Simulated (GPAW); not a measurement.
Wanted: an ASE script for a GPAW 26.7.0 run.

```
Task                : equation of state
Functional          : revTPSS
Dispersion          : D3(BJ)
Potentials or basis : GPAW PAW data sets (gpaw-data 1.2.1)
Cutoff              : 600 eV
Basis               : pw
k mesh              : 6 × 6 × 6
Occupations         : fermi-dirac, width 0.05 eV
Spin                : no spin polarisation
Eigensolver         : davidson
Maxiter             : 150
Eos scales          : [0.94, 0.96, 0.98, 1.0, 1.02, 1.04, 1.06]
```

The structure of Sn lies in Sn.xyz:

```xyz
2
Lattice="0.0000000000 3.2333428000 3.2333428000 3.2333428000 0.0000000000 3.2333428000 3.2333428000 3.2333428000 0.0000000000" Properties=species:S:1:pos:R:3 pbc="T T T"
Sn     4.8500142000      4.8500142000      4.8500142000
Sn     3.2333428000      3.2333428000      3.2333428000
```

This isn't the form of Sn at room conditions, which is tetragonal (white tin).

The input as run:

run.py

```python
from ase.calculators.mixing import SumCalculator
from ase.eos import EquationOfState
from ase.io import Trajectory, read
from ase.units import GPa
from dftd3.ase import DFTD3
from gpaw import GPAW, PW

atoms = read('Sn.xyz')

traj = Trajectory('eos.traj', 'w')
volumes, energies = [], []
for x in [0.94, 0.96, 0.98, 1.0, 1.02, 1.04, 1.06]:
    a = atoms.copy()
    a.set_cell(atoms.cell * x**(1 / 3), scale_atoms=True)
    calc = GPAW(mode=PW(600),
                xc='MGGA_X_REVTPSS+MGGA_C_REVTPSS',
                kpts={'size': (6, 6, 6), 'gamma': True},
                occupations={'name': 'fermi-dirac', 'width': 0.05},
                nbands=24,
                convergence={'density': 1e-05, 'energy': 1e-05},
                eigensolver='davidson',
                maxiter=150,
                txt=f'eos-{x:.2f}.txt')
    a.calc = SumCalculator([calc, DFTD3(method='revtpss', damping='d3bj')])
    energies.append(a.get_potential_energy())
    volumes.append(a.get_volume())
    p = -a.get_stress()[:3].mean() / GPa
    calc.write(f'eos-{x:.2f}.gpw')
    traj.write(a)
    print(f'{x:.2f} {volumes[-1]:10.4f} A^3 {energies[-1]:14.6f} eV {p:9.3f} GPa', flush=True)

v0, e0, B = EquationOfState(volumes, energies, eos='birchmurnaghan').fit()
print(f'V0 = {v0:.4f} A^3, E0 = {e0:.6f} eV, B0 = {B / GPa:.2f} GPa')
```

Potentials or basis: GPAW PAW data sets (gpaw-data 1.2.1), pw.

The run is started by

```sh
$ OMP_NUM_THREADS=1 python run.py
```

Results of the run:

```
Equilibrium volume : 33.64 Å³/atom (rough: see the caveat)
Bulk modulus       : 47 GPa (rough)
```

Caveat: the PAW data sets were made with another functional, which shifts forces and pressure a little.

Run time: 11 min on 1 thread of Arm Neoverse V1, with other jobs on the host, peak memory 0.75 GiB.
